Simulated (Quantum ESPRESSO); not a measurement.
Here is a Quantum ESPRESSO 7.5 calculation.

Contents of pw.in:

```
&CONTROL
  calculation = 'vc-relax'
  prefix = 'pwscf'
  outdir = './tmp'
  pseudo_dir = './pseudo'
  tprnfor = .true.
  tstress = .true.
  disk_io = 'low'
  nstep = 40
  forc_conv_thr = 0.0004
  etot_conv_thr = 1d-05
/
&SYSTEM
  ibrav = 0
  A = 4.02
  nat = 5
  ntyp = 3
  ecutwfc = 64
  ecutrho = 515
  nbnd = 34
  occupations = 'smearing'
  smearing = 'fd'
  degauss = 0.00367493
  nspin = 2
  starting_magnetization(1) = 0
  starting_magnetization(2) = 0.1875
  starting_magnetization(3) = 0
/
&ELECTRONS
  conv_thr = 1d-09
  electron_maxstep = 120
  mixing_beta = 0.3
/
&IONS
  ion_dynamics = 'bfgs'
/
&CELL
  cell_dynamics = 'bfgs'
  press = 50
  press_conv_thr = 0.3
/
ATOMIC_SPECIES
Ba   137.3270 ba_pbesol_v1.uspp.F.UPF
Fe    55.8450 fe_pbesol_v1.5.uspp.F.UPF
O     15.9990 o_pbesol_v1.2.uspp.F.UPF
CELL_PARAMETERS alat
   1.0000000000    0.0000000000    0.0000000000
   0.0000000000    1.0000000000    0.0000000000
   0.0000000000    0.0000000000    1.0000000000
ATOMIC_POSITIONS alat
Ba     0.0000000000    0.0000000000    0.0000000000
Fe     0.5000000000    0.5000000000    0.5000000000
O      0.5000000000    0.0000000000    0.5000000000
O      0.0000000000    0.5000000000    0.5000000000
O      0.5000000000    0.5000000000    0.0000000000
K_POINTS automatic
5 5 5 0 0 0
```

Potentials or basis: GBRV 1.5 PBEsol.

Command:

```console
$ OMP_NUM_THREADS=1 mpirun -n 2 pw.x -nk 2 -in pw.in > pw.out
```

Task: Predict the site moments.

Result: Ba +0.02; Fe +2.52; O +0.14 μB.

Task: Predict the space group after relaxing (to 0.05 Å).

Result: Pm-3m (No. 221).

Step by step:
```
step  energy change (eV)  largest force (eV/Å)  pressure (GPa)  volume (Å³)
   1              0.0000                0.0000          -11.51        64.96
   2             -0.2068                0.0000           -0.06        59.65
   3             -0.1749                0.0000            4.47        57.57
   4             -0.1682                0.0000            4.90        57.34
   5             -0.1664                0.0000            5.02        57.28
```

Caveat: the k mesh is coarse; a cell with one magnetic atom can't hold antiferromagnetic order, which such compounds often take. The run has no spin-orbit coupling, so splittings on Ba are missing.

Timing: the PBEsol cell relaxation behind this (5 atoms in its input) needed 4.2 min (wall time) on 2 MPI ranks of Arm Neoverse V2. The host was shared, so the time is rough.
